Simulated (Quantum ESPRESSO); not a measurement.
LiBr:

```xyz
2
Lattice="0.0000 2.7506 2.7506 2.7506 0.0000 2.7506 2.7506 2.7506 0.0000" Properties=species:S:1:pos:R:3 pbc="T T T"
Br    2.7506    2.7506    2.7506
Li    0.0000    0.0000    0.0000
```

```yaml
Program: Quantum ESPRESSO 7.5
Task: single point
Functional: PBE
Potentials_or_basis: SSSP 1.3 efficiency PBE
Cutoff: 748 eV
Density_cutoff: 5987 eV
k_mesh: 8 × 8 × 8
Occupations: fermi-dirac, width 0.05 eV
Spin: no spin polarisation
```

On this cell: pressure 0.1 GPa; largest force zero by symmetry; band gap on the k mesh 4.94 eV, direct.

The same run follows on a disturbed copy (atoms moved at random, drawn with an rms of 0.05 Å):

```xyz
2
Lattice="0.0000 2.7506 2.7506 2.7506 0.0000 2.7506 2.7506 2.7506 0.0000" Properties=species:S:1:pos:R:3 pbc="T T T"
Br    2.8055    2.7223    2.7286
Li   -0.0218    0.0482    0.0323
```

Problem. What does the disturbed cell give?

Solution. The energy moves by +1.8 meV/atom; pressure 0.3 GPa; largest force 0.061 eV/Å; band gap on the k mesh 4.93 eV, direct.

Forces on the atoms (eV/Å):
```
Br  -0.039  0.039  0.026
Li   0.039 -0.039 -0.026
```

Stress tensor (GPa, compression positive):
```
0.28 0.00 0.00
0.00 0.28 0.00
0.00 0.00 0.19
```

Of two timed runs behind this (PBE single point; inputs of 2 atoms), the shorter took 36 s of wall time and the longer 2 min, on one thread of AMD EPYC 7R43 (Zen 3). Launch command of the longer: `OMP_NUM_THREADS=1 pw.x -in pw.in > pw.out`. The hosts were shared, so the times are rough.
